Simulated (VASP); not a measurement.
# SiC: energy and pressure at two fixed cells

SiC, P1 (no. 1), 4 atoms in the cell. LDA (VWN5); PAW potentials Si, C (LDA set).

The cell is changed on purpose: last atom moved by 0.05 Å along a1+a2+a3.

Second cell: the displaced cell, volume scaled by 1.03.

## Input

INCAR:
```
  ADDGRID = True
  ALGO = Normal
  EDIFF = 1E-8
  ENCUT = 1200
  GGA = VW
  GGA_COMPAT = False
  ISIF = 2
  ISMEAR = 0
  KPAR = 4
  LASPH = True
  LCHARG = False
  LREAL = False
  LWAVE = False
  NBANDS = 16
  NELM = 150
  PREC = Accurate
  SIGMA = 0.02
```

KPOINTS:
```
Automatic mesh
0
Gamma
  12 12 6
  0 0 0
```

POSCAR.step1:
```
SiC
1.0
    3.1064574263      0.0000000000      0.0000000000
   -1.5532287132      2.6902710469      0.0000000000
    0.0000000000      0.0000000000      5.0979834487
Si C
2 2
Direct
    0.6666666700      0.3333333300      0.5000000000
    0.3333333300      0.6666666700      0.0000000000
    0.6666666700      0.3333333300      0.8850000000
    0.3417916400      0.6751249700      0.3934583000
```

POSCAR.step2:
```
SiC
1.0
    3.0760000000      0.0000000000      0.0000000000
   -1.5380000000      2.6638941420      0.0000000000
    0.0000000000      0.0000000000      5.0480000000
Si C
2 2
Direct
    0.6666666700      0.3333333300      0.5000000000
    0.3333333300      0.6666666700      0.0000000000
    0.6666666700      0.3333333300      0.8850000000
    0.3417916400      0.6751249700      0.3934583000
```

Commands (each step's output is kept before the next begins):
```
cat potpaw_LDA.64/Si/POTCAR potpaw_LDA.64/C/POTCAR > POTCAR
cp POSCAR.step1 POSCAR
mpirun -np 4 vasp_std > vasp.out
rm WAVECAR CHG
cp POSCAR.step2 POSCAR
mpirun -np 4 vasp_std > vasp.out
```

## Result

- Energy of the cell in POSCAR.step1 less that of the cell in POSCAR.step2 (eV/atom): 0.0132
- Pressure on the cell in POSCAR.step2 (GPa): -3.8
- Gap of the cell in POSCAR.step2 on the mesh (eV): 2.18

POSCAR.step1 is the displaced cell, volume scaled by 1.03; POSCAR.step2 is the given cell with its last atom moved by 0.05 A along a1+a2+a3, and the other values belong to it.

Limits: One atom is displaced by 0.05 Å on purpose; pressure, forces and gap belong to that cell (POSCAR.step2), and the energy difference is that of POSCAR.step1 less this one; the gap is that of the mesh's own k points, so odd and even meshes can disagree.

VASP 6.6.1 took 283 s on 4 cores (Intel Xeon Platinum 8488C (Sapphire Rapids)), a shared host.
